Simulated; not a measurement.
Input and command of a calculation (plane waves; scalar-relativistic PAW potentials unless the input names others):

```yaml
crystal:
  lattice:
    - [2.6636875879, 1.5378807459, 4.551650053]
    - [-2.6636875879, 1.5378807459, 4.551650053]
    - [0.0, -3.0757614918, 4.551650053]
  atoms:
    - { symbol: In, position: [0.0, 0.0, 0.0] }
    - { symbol: In, position: [0.5, 0.5, 0.5] }
    - { symbol: Co, position: [0.5, 0.0, 0.0] }
    - { symbol: Co, position: [0.0, 0.5, 0.0] }
    - { symbol: Co, position: [0.0, 0.0, 0.5] }
    - { symbol: S, position: [0.2769870099, 0.2769870099, 0.2769870099] }
    - { symbol: S, position: [0.7230129901, 0.7230129901, 0.7230129901] }
basis:
  ecutwfc: 420
kpoints:
  mp_grid: { grid: [12, 12, 12] }
hamiltonian:
  xc: pbe
scf:
  occupations: { method: gaussian, width: 0.1 }
  mixing_beta: 400
  max_iter: 80
output:
  forces: true
  eigenvalues: true
  stress: true
```

```bash
dft run input.yaml --threads 1 --pin off --max-ram 2560MiB --backend cpu --events-out ev --progress --plain --runs-dir out
```

**Question.** What is wrong with this input?

**Answer.** The program refuses it, because of a keyword of another program (scf.mixing_beta: not typed → 400). Without that key it is accepted.

Abridged log:
```
Error: YAML parse error: error: line 22 column 3: unknown field `mixing_beta`, expected one of max_iter, algorithm, n_extra_bands, self_checks, convergence, lower_state_search, omitted_lower_state_checks, lower_solution_reach, mixing, occupations, eigensolver, initial_density, exx
  --> <input>:22:3
   |
20 | scf:
21 |   occupations: { method: gaussian, width: 0.1 }
22 |   mixing_beta: 400
   |   ^ unknown field `mixing_beta`, expected one of max_iter, algorithm, n_extra_bands, self_checks, convergence, lower_state_search, omitted_lower_state_checks, lower_solution_reach, mixing, occupations, eigensolver, initial_density, exx
23 |   max_iter: 80
24 | output:
   |
```